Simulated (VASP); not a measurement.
A calculation with VASP 6.6.1 of MgAl2C2 (native input, structure from a POSCAR):

File INCAR:

```
SYSTEM = MgAl2C2
  ALGO = Normal
  EDIFF = 1E-6
  ENCUT = 500
  GGA = PS
  ISIF = 2
  ISMEAR = 0
  LASPH = .True.
  LCHARG = .False.
  LREAL = .False.
  LWAVE = .False.
  NELM = 100
  PREC = Accurate
  SIGMA = 0.05
```

Contents of KPOINTS:

```
k-points
0
Gamma
  9 9 5
  0 0 0
```

File POSCAR:

```
MgAl2C2
3.377
    1.000000000000      0.000000000000      0.000000000000
   -0.500000000000      0.866025403790      0.000000000000
    0.000000000000      0.000000000000      1.722534794196
Al Mg C
2 1 2
Direct
    0.6666666667      0.3333333333      0.6227000000
    0.3333333333      0.6666666667      0.3773000000
    0.0000000000      0.0000000000      0.0000000000
    0.6666666667      0.3333333333      0.2654000000
    0.3333333333      0.6666666667      0.7346000000
```

Potentials or basis: VASP PAW PBE potentials, release 64 (Al, Mg, C).

The run is started by

```sh
$ cat potpaw_PBE.64/Al/POTCAR potpaw_PBE.64/Mg/POTCAR potpaw_PBE.64/C/POTCAR > POTCAR
$ mpirun -np 1 vasp_std > vasp.out
```

Q: Write the same calculation in another form: ASE script, structure typed inline.

A: As run:

The input run.py:

```python
from ase import Atoms
from ase.calculators.vasp import Vasp
from ase.dft.bandgap import bandgap

atoms = Atoms(
    ['Al', 'Al', 'Mg', 'C', 'C'],
    cell=[[3.377, 0.0, 0.0], [-1.6885, 2.9245677886, 0.0], [0.0, 0.0, 5.817]],
    scaled_positions=[[0.6666666667, 0.3333333333, 0.6227], [0.3333333333, 0.6666666667, 0.3773], [0.0, 0.0, 0.0], [0.6666666667, 0.3333333333, 0.2654], [0.3333333333, 0.6666666667, 0.7346]],
    pbc=True,
)
calc = Vasp(
    directory='calc',
    xc='pbesol',
    pp='PBE',
    setups='minimal',
    prec='Accurate',
    encut=500,
    ediff=1e-07,
    ismear=0,
    sigma=0.05,
    lreal=False,
    lasph=True,
    nelm=100,
    algo='Fast',
    isif=2,
    lwave=False,
    lcharg=False,
    kpts=[9, 9, 5],
    gamma=True,
    nbands=16,
)
atoms.calc = calc

print('energy (eV):', atoms.get_potential_energy())
print('free energy (eV):', atoms.get_potential_energy(force_consistent=True))
print('forces (eV/A):')
print(atoms.get_forces())
print('stress (eV/A^3, Voigt):', atoms.get_stress())
print('Fermi level (eV):', calc.get_fermi_level())
gap, top, bottom = bandgap(calc)
print('band gap (eV):', gap, 'from (spin, k, band)', top, 'to', bottom)
```

Potentials or basis: VASP PAW PBE potentials, release 64 (Al, Mg, C).

Command:

```console
$ python run.py
```

Both were run:

|  | native input, structure from a POSCAR | ASE script, structure typed inline |
| --- | --- | --- |
| Pressure | 0.6 GPa | 0.6 GPa |
| Largest force | 3.057 eV/Å | 3.057 eV/Å |
| Band gap on the k mesh | 1.57 eV, indirect (least direct gap 2.50 eV) | 1.57 eV, indirect (least direct gap 2.50 eV) |

Keys that steer only the numerical path or the files written may differ.

Caveat: the PAW data sets were made with another functional, which shifts forces and pressure a little; an odd mesh through Γ misses points on the zone boundary, where band edges often lie.

Of two timed runs behind this (PBEsol single point; inputs of 5 atoms), the shorter took 34 s of wall time and the longer 53 s, on one MPI rank of Intel Xeon Platinum 8375C (Ice Lake). The hosts were shared with other jobs, which can slow a run.
